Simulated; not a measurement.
Deforming LiBr

```xyz
2
Lattice="0.0000 2.7445 2.7445 2.7445 0.0000 2.7445 2.7445 2.7445 0.0000" Properties=species:S:1:pos:R:3 pbc="T T T"
Li    0.0000    0.0000    0.0000
Br    2.7445    2.7445    2.7445
```

Atoms are numbered in the order listed.

The cell is COD entry 1011363, as deposited and not checked against the literature; nothing was relaxed. It is an old determination, and later ones may differ.

Level of theory: DFT, PBE, all-electron LAPW, scalar-relativistic.

Numerical set-up: a Γ-centred 8×8×8 k mesh, Fermi–Dirac smearing of 0.03 eV, basis error target 0.5 meV/atom, no spin polarisation.

The unchanged cell is at 0.32 GPa.

Semilocal functionals give too small gaps.

x, y and z are the Cartesian axes of the cell as listed; fractional coordinates follow a strain, and an engineering shear is twice the off-diagonal strain component.

**Question.** One change gave: energy change under 1 meV/atom; stress change (xx, yy, zz, yz, xz, xy) 0.14, 0.14, -0.25, 0.00, 0.00, 0.00 GPa, compression positive; gap on the k mesh 4.97 → 4.94 eV. Which change was it?
A. atom 1 (Li) moved by (0.0462, 0.0462, 0.0462) Å
B. z strained by +1 % at fixed volume
C. z strained by +2 % at fixed volume

**Answer.** B. For z strained by +2 % at fixed volume: energy change under 1 meV/atom; stress change (xx, yy, zz, yz, xz, xy) 0.30, 0.30, -0.46, 0.00, 0.00, 0.00 GPa, compression positive; gap on the k mesh 4.97 → 4.92 eV. For atom 1 (Li) moved by (0.0462, 0.0462, 0.0462) Å: energy change under 1 meV/atom; stress change (xx, yy, zz, yz, xz, xy) 0.05, 0.05, 0.05, 0.00, 0.00, 0.00 GPa, compression positive; change of the force on Li1 (-0.024, -0.024, -0.024) eV/Å; gap on the k mesh 4.97 → 4.96 eV.

**Question.** What force constant does this one finite step give for Li1 along its displacement (all its periodic images move with it)?

**Answer.** k = −ΔF·u/|u|² = 0.52 eV/Å², so the force pulls the atom back.

Cost: 4 timed runs behind this (inputs of 2 atoms) took 3.4 to 10 s of wall time each, on one thread (processor not recorded). The program was a development build.
